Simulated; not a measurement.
Before relaxation, OH put at a bridge Nb-Nb site (NbN, Fm-3m (No. 225), (1 1 1) face):

```xyz
8
Lattice="3.0975 0.0000 0.0000 -1.5487 2.6825 0.0000 0.0000 0.0000 26.2027" Properties=species:S:1:pos:R:3 pbc="T T T"
Nb    0.0000    1.7883    8.5000
N     1.5487    0.8942    9.7645
Nb    0.0000    0.0000   11.0291
N     0.0000    1.7883   12.2765
Nb    1.5487    0.8942   13.6709
N     0.0000    0.0000   14.5683
O     0.0000    0.8942   15.6083
H     0.2833    0.6118   16.4883
```

The calculation used DFT PBEsol, scalar-relativistic, plane waves, PAW. Cutoff 420 eV; k points 9×9×1 on the computed 8-atom cell (Γ-centred); Gaussian smearing, width 0.10 eV; no spin polarisation. A dipole correction removes the field between periodic images along c.

Atoms 1, 2, 3 (counted from 1) are held. The cell is fixed. Force threshold 0.03 eV/Å.

| step | E − E_final (eV) | largest force (eV/Å) |
| --- | --- | --- |
| 1 | 2.148 | 4.830 |
| 2 | 1.124 | 2.319 |
| 3 | 0.630 | 1.430 |
| 4 | 0.368 | 1.603 |
| 5 | 0.180 | 0.781 |
| 6 | 0.055 | 0.456 |
| 7 | 0.007 | 0.210 |
| 8 | 0.001 | 0.096 |
| 9 | 0.000 | 0.012 |
| 10 | 0.000 | 0.013 |

(1) What is the final structure?

The end is the local minimum or symmetric point that this start leads to. The slab is only 6.3 Å thick, so the energy isn't converged with thickness.

Spin polarisation was left out, and a magnetic state may lie lower.

Answers

(1)
```
CELL_PARAMETERS angstrom
3.09748 0.00000 0.00000
-1.54874 2.68250 0.00000
0.00000 0.00000 26.20270
ATOMIC_POSITIONS crystal
Nb 0.33333 0.66667 0.32439
N 0.66667 0.33333 0.37265
Nb 0.00000 0.00000 0.42091
N 0.33397 0.66607 0.46565
Nb 0.66773 0.33242 0.51554
N 0.99555 0.00459 0.56128
O 0.98668 0.01356 0.61553
H 0.16361 0.83718 0.62618
```

Cost: 1 run of about 1.7 core-minutes, on AMD EPYC 9R45 (Zen 5) (shared hosts).